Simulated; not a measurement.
# TiAl2: convergence and cost

One table from this session's results is given with a row withheld; the runs are named, their logs left out.

Program: an electronic-structure code. Level of theory: DFT r2SCAN, scalar-relativistic, plane waves, PAW for the base; runs at other levels say so in their headings and inputs. These are calculated values, not measurements.

1 further run of the same task is left out (set aside as unsound or not needed). Runs told in other sessions of the task aren't counted.

## Starting point

Symmetry: Cmmm, No. 65, orthorhombic system. Conventional cell: a = 3.959 Å, b = 12.094 Å, c = 4.032 Å, α = 90.00°, β = 90.00°, γ = 90.00°. Ti (site symmetry m2m) has 10 Al at 2.68 to 2.92 Å in its first shell of neighbours. Al (site symmetry mmm) is surrounded by 4 Ti at 2.68 Å and 8 Al at 2.83 to 2.93 Å. Al (site symmetry m2m) is surrounded by 6 Al at 2.67 to 2.93 Å and 6 Ti at 2.84 to 2.92 Å. Around Al (site symmetry mmm) lie 4 Ti at 2.70 Å and 8 Al at 2.83 to 2.91 Å.

Coordinates:

```xyz
6
Lattice="1.9795 -6.0472 0.0000 1.9795 6.0472 0.0000 0.0000 0.0000 4.0315" Properties=species:S:1:pos:R:3 pbc="T T T"
Ti    1.9795   -1.8021    0.0000
Ti    1.9795    1.8021    0.0000
Al    0.0000    0.0000    0.0000
Al    1.9795   -3.9186    2.0158
Al    1.9795    3.9186    2.0158
Al    1.9795    0.0000    2.0158
```

Source of the structure: the Crystallography Open Database. It is taken as it stands there.

## The base run, which the others are set against

Input file input.yaml:

```yaml
crystal:
  lattice:
    - [1.97955, -6.0472, 0.0]
    - [1.97955, 6.0472, 0.0]
    - [0.0, 0.0, 4.0315]
  atoms:
    - { symbol: Ti, position: [0.649, 0.351, 0.0] }
    - { symbol: Ti, position: [0.351, 0.649, 0.0] }
    - { symbol: Al, position: [0.0, 0.0, 0.0] }
    - { symbol: Al, position: [0.824, 0.176, 0.5] }
    - { symbol: Al, position: [0.176, 0.824, 0.5] }
    - { symbol: Al, position: [0.5, 0.5, 0.5] }
basis:
  ecutwfc: 500
kpoints:
  mp_grid: { grid: [10, 10, 10] }
hamiltonian:
  xc: r2scan
scf:
  occupations: { method: gaussian, width: 0.1 }
output:
  forces: true
  stress: true
  eigenvalues: true
  populations: true
  write_density: true
  write_potential: true
  elf: true
  volumetric_format: npy
```

Its results, from an earlier run: -1195.5176 eV/atom at zero smearing, pressure -1.82 GPa, largest force 0.968 eV/Å, no gap on the mesh, in 7 SCF cycles and 46 s.

Set-up of the first run:

Input file input.yaml:

```yaml
crystal:
  lattice:
    - [1.97955, -6.0472, 0.0]
    - [1.97955, 6.0472, 0.0]
    - [0.0, 0.0, 4.0315]
  atoms:
    - { symbol: Ti, position: [0.649, 0.351, 0.0] }
    - { symbol: Ti, position: [0.351, 0.649, 0.0] }
    - { symbol: Al, position: [0.0, 0.0, 0.0] }
    - { symbol: Al, position: [0.824, 0.176, 0.5] }
    - { symbol: Al, position: [0.176, 0.824, 0.5] }
    - { symbol: Al, position: [0.5, 0.5, 0.5] }
basis:
  ecutwfc: 420
kpoints:
  mp_grid: { grid: [10, 10, 10] }
hamiltonian:
  xc: lda
scf:
  occupations: { method: gaussian, width: 0.1 }
output:
  forces: true
  stress: true
  eigenvalues: true
relax:
  adjacent_minimum: "off"
  f_tol: 0.01
  max_steps: 60
  cell: { stress_tol: 0.05 }
```

Run with:

```
$ dft run input.yaml --threads 1 --pin off --max-ram 2560MiB --backend cpu --events-out ev --progress --plain --runs-dir out
```

Among the steps run: Relaxing with functional LDA; Relaxation, functional: PBEsol; Relaxation, functional: PBE; Relaxing with functional r2SCAN.

One of the session's tables, all rows but one given; the rest of the session is left out.

It belongs to the step «The sweep of the functional of a full relaxation side by side». 

```
functional  a (Å)   b (Å)  c (Å)  volume (Å³/atom)
       LDA      ?       ?      ?                 ?
    PBEsol  3.901  12.054  3.973             15.56
       PBE  3.932  12.151  4.008             15.96
    r2SCAN  3.913  12.069  3.993             15.71
```

Estimate the missing values for LDA.

The run gave: a (Å): 3.864; b (Å): 11.947; c (Å): 3.932; volume (Å³/atom): 15.13. In the column «a (Å)» it is the lowest.

Limits of these values: The reported cell holds thermal expansion and zero-point motion, which these runs lack, so a slightly small volume is expected.

Wall-clock times with 6 atoms in the input, where recorded: r2SCAN single point, 1.7 min; LDA cell relaxation, 2.3 min; PBE cell relaxation, 2.4 min; PBEsol cell relaxation, 2.7 min; r2SCAN cell relaxation, 4.8 min. They ran on one thread of AMD EPYC 7R43 (Zen 3) or Intel Xeon at 2.7 GHz. This isn't a like-for-like benchmark. The hosts were shared, and the program was a development build.
